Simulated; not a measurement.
Free-standing sheet of GeSe, cell area 16.777 Å²:

```xyz
4
Lattice="3.9627 0.0000 0.0000 0.0000 4.2337 0.0000 0.0000 0.0000 31.5581" Properties=species:S:1:pos:R:3 pbc="T T F"
Ge    2.9720    2.5359   14.5675
Se    0.9907    0.0737   14.4787
Se    2.9720    2.1905   17.0794
Ge    0.9907    0.4190   16.9906
```

These are results of DFT PBE+D3(BJ), scalar-relativistic, plane waves, PAW, not measurements. Cutoff 420 eV; k points 8×6×1 on the computed 4-atom cell (Γ-centred); Gaussian smearing, width 0.02 eV; no spin polarisation. No periodic images along c.

In an external field along +c, atoms held, its energy changes by -9.440 meV a cell at +0.2 V/Å and by -9.440 meV at −0.2 V/Å.

(1) What dipole and polarisability along c does the sheet have?

(2) What thickness does that polarisability stand for?

(3) Predict the energy change at +0.35 V/Å.

Results:

(1) ΔE = −pF − αF²/2. The odd part gives p = −[ΔE(+F) − ΔE(−F)]/(2F) = 0.0000 e·Å a cell (none within the accuracy). The even part gives α = −[ΔE(+F) + ΔE(−F)]/F² = 0.4720 e·Å²/V.

(2) α/(ε0·A) = 0.4720 × 180.95/16.777 = 5.09 Å. For a slab of thickness t and dielectric constant ε this equals t(1 − 1/ε), so it is the thickness over which the sheet would screen the field wholly.

(3) −p·0.35 − α·0.35²/2 = -28.91 meV; the calculation gives -28.92 meV, so the response is still linear.

Cost: 4 runs of about 9.8 core-minutes in all, on Intel Xeon Platinum 8259CL (Skylake/Cascade Lake) (shared hosts).